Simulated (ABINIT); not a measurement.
The system is InTe.

```
Te In
1.0
     0.00000    3.08000    3.08000
     3.08000    0.00000    3.08000
     3.08000    3.08000    0.00000
Te In
1 1
Direct
  0.50000 0.50000 0.50000
  0.00000 0.00000 0.00000
```

Base run:

| Property | Result |
| --- | --- |
| Program | ABINIT 10.8.3 (patched build) |
| Functional | WC |
| Potentials or basis | JTH PAW PBE v2.0 |
| Cutoff | 707 eV |
| k mesh | 8 × 8 × 8 |
| Occupations | fermi-dirac, width 0.05 eV |
| Spin | no spin polarisation |

Its results: band gap on the k mesh none (metal or under the smearing width); pressure 0.0 GPa.

Q: The run is repeated on the same cell with these changes: functional from WC to BLYP. What comes out?

A: Band gap on the k mesh none (metal or under the smearing width); pressure 6.8 GPa.

BLYP binds less tightly than WC, so the same cell stands under more pressure.

Caveats: the PAW data sets were made with another functional, which shifts forces and pressure a little.

Wall times with 2 atoms in the input: WC single point, 23 s; BLYP single point, 25 s. They ran on one thread of Intel Xeon 6975P-C (Granite Rapids). Launch command: `abinit run.abi > log 2>&1`. Each time covers all that its run computed. The hosts were shared with other jobs, which can slow a run.
